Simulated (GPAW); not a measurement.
The system is MoS2.

```xyz
3
Lattice="3.2275 0.0000 0.0000 -1.6137 2.7951 0.0000 0.0000 0.0000 6.3125" Properties=species:S:1:pos:R:3 pbc="T T T"
Mo    0.0000    0.0000    3.1562
S     1.6137    0.9317    4.7008
S     0.0000    1.8634    1.6117
```

Measurements of this composition are mostly on another form, of space group No. 194.

```yaml
Program: GPAW 26.7.0
Task: relaxation of cell and atoms
Functional: BLYP
Dispersion: D4
Potentials_or_basis: PAW data sets generated in the run's folder for this functional
Cutoff: 600 eV
Basis: pw
k_mesh: 9 × 9 × 4
Occupations: fermi-dirac, width 0.05 eV
Spin: no spin polarisation
```

At the start: pressure 0.8 GPa; volume 18.98 Å³/atom.

Question: Where does the relaxation end?

Answer: Over 13 steps the energy falls by 33.5 meV/atom and the volume is 17.30 Å³/atom (-8.8 %); space group P-3m1 (No. 164, to 0.05 Å).

The path:
```
step  energy change (eV)  largest force (eV/Å)  pressure (GPa)  volume (Å³)
   1              0.0000                0.5531            0.77        56.94
   2             -0.0079                0.4102           -0.09        57.02
   3             -0.0190                0.0631           -2.06        57.02
   4             -0.0236                0.0251           -2.45        56.81
   5             -0.0447                0.3154           -3.11        55.23
   6             -0.0611                0.4252           -2.23        53.38
   7             -0.0733                0.2968           -0.33        52.11
   8             -0.0812                0.0370            1.36        51.71
   9             -0.0849                0.0706            1.75        51.74
  10             -0.0922                0.1890            1.88        51.78
  11             -0.0980                0.1737            1.22        51.85
  12             -0.1001                0.0717            0.38        51.90
  13             -0.1004                0.0163            0.06        51.91
```

Final structure:
```
Mo S
1.0
     3.24706   -0.00003    0.00002
    -1.62356    2.81202   -0.00002
     0.00004   -0.00002    5.68552
Mo S
1 2
Direct
  0.00000 0.00000 0.50000
  0.66666 0.33334 0.77208
  0.33334 0.66666 0.22792
```

Caveat: the real-space grid changes only in steps as the cell moves.

Time and hardware: the BLYP+D4 cell relaxation behind this (3 atoms in its input) took 14 min on one thread of Arm Neoverse V1. The host was shared with other jobs, which can slow a run.
